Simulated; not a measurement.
# HfS$_{2}$: from supercell energies to defect levels (Te on the S site)

Level of theory: DFT PBE+D3(BJ), scalar-relativistic, plane waves, PAW. (420 eV cutoff, 2×2×2 k-mesh, shifted by half a step, Gaussian smearing of 0.01 eV, collinear spin in charge +1, -1 alone)

Host crystal, relaxed:

```yaml
crystal:
  lattice:
    - [3.60586, 0.00000, 0.00000]
    - [-1.80293, 3.12277, 0.00000]
    - [0.00000, 0.00000, 5.77039]
  atoms:
    - { symbol: Hf, position: [0.00000, 0.00000, 0.00000] }
    - { symbol: S, position: [0.66667, 0.33333, 0.74761] }
    - { symbol: S, position: [0.33333, 0.66667, 0.25239] }
```

The Te on the S site was set at (0.667, 0.333, 0.748) of the host cell, in a supercell of 27 sites (585 Å³), relaxed at fixed cell in each charge q, from a start with the atoms near it displaced at random. The host's Kohn–Sham gap is 0.85 eV and its static dielectric constant 30.3 (mean). For each charge: the supercell's free energy over the neutral one with q electrons exchanged at the valence band top, F(q) − F(0) + qE_v; the image-charge term; and the term that aligns the potential far from the defect with the host's.

Spin-orbit coupling is left out, which matters for the bands and energies of heavy elements.

```csv
q,F(q) − F(0) + qE_v (eV),image charge (eV),alignment (eV)
+1,-0.452,0.103,0.327
0,0.000,0.000,0.000
-1,1.328,0.103,-0.482
```

Task: Add the terms and find the levels between neighbouring charges, ε(q/q′) = [A(q′) − A(q)]/(q − q′), with and without the two corrections.

Result: A(q): -0.021 eV for +1, 0.000 eV for 0, 0.950 eV for -1.
```tsv
level	corrected (eV over E_v)	uncorrected (eV)
(+1/0)	0.02	0.45
(0/-1)	0.95	1.33
```

As a check, a point charge in a simple cubic cell of this volume has q²αe²/(2εL) = 0.081 q² eV (e² = 14.40 eV Å, α = 2.837, L = 8.36 Å); the shape of the real cell and the anisotropy of ε can change it somewhat. The term grows as q², so it pushes donor levels down and acceptor levels up. The program doubts the alignment for q = +1, so levels beside it are uncertain by about that term.

Task: Which of these charges is lowest with the Fermi level at the valence band top, at mid-gap and at the conduction band bottom?

Result: The line A(q) + qE_F that lies lowest gives the charge: +1 at E_F = 0.00 eV, 0 at E_F = 0.43 eV, 0 at E_F = 0.85 eV. (0/-1) falls outside this Kohn–Sham gap, so the change of charge isn't reached within it; the real gap is usually wider and may hold a localised level, while a level that comes from a carrier in the host's bands only marks the band edge and moves with it. In charge +1, -1 the cell has partly filled levels, from a carrier spread over the host's bands, a defect level that the small cell broadens into a band, or a degenerate defect level, so the levels beside it are doubtful. In charge -1 the extra carrier may sit in the host's bands, sampled away from their edge; a term of -0.10 eV would put the level beside it at that edge (it also undoes corrections that don't apply to a spread carrier) and isn't included above. Charges beyond those computed could lie lower near the band edges.

Task: The neutral defect forms at 1.45 eV with atoms taken from and returned to the elements. What are the formation energies at those three Fermi levels, and what share of sites would hold the defect at 1200 K with E_F at mid-gap, if the host still stood at that temperature?

Result: E_f = E_f(0) + A(q) + qE_F = 1.43, 1.45, 1.45 eV. In the dilute limit the share is exp(−E_f/k_BT) = exp(−1.450/0.1034) = 8.1×10⁻⁷, leaving out degeneracy and vibrational entropy. Both elements stand at their elemental potentials, a limit that the host or competing compounds often put out of reach. The small cell and the narrow Kohn–Sham gap leave errors of tenths of an eV or more, which change the share by orders of magnitude.

Tellurium on the sulfur site behaves largely as an isovalent substituent: of the three charges computed, the neutral one is lowest at mid-gap and at the conduction band bottom. Both chalcogens complete their valence p shell by taking two electrons from hafnium, so the exchange by itself supplies neither a carrier nor a dangling bond. The higher-lying, more extended Te 5p orbitals could still push a state up out of the mainly S 3p valence band and bind a hole. The (+1/0) level doesn't settle this, as it lies almost at the band edge and owes most of its shift from 0.45 to 0.02 eV to the alignment term.

The neutral formation energy of 1.45 eV probably reflects the weaker, less ionic Hf–Te bond replacing Hf–S, together with the strain of fitting a larger anion into the sulfide lattice. Because it includes the cost of releasing sulfur as the element, it isn't a mixing energy of HfS₂ with HfTe₂ and doesn't by itself show that the two are poorly miscible.

Wall-clock times with 27 atoms in the input, where recorded: PBE+D3(BJ) single point, 6.6 s on 4 threads of Arm Neoverse V2; PBE+D3(BJ) relaxation (3 runs), 2 to 4.5 min each on 4 threads of Intel Xeon Platinum 8259CL (Skylake/Cascade Lake). Launch command: `dft run input.yaml --threads 4 --pin off --max-ram 10240MiB --backend cpu --events-out ev --progress --plain --runs-dir out`. The times give a sense of scale, and aren't a controlled comparison. The machines were shared with other jobs. The program was a development build.
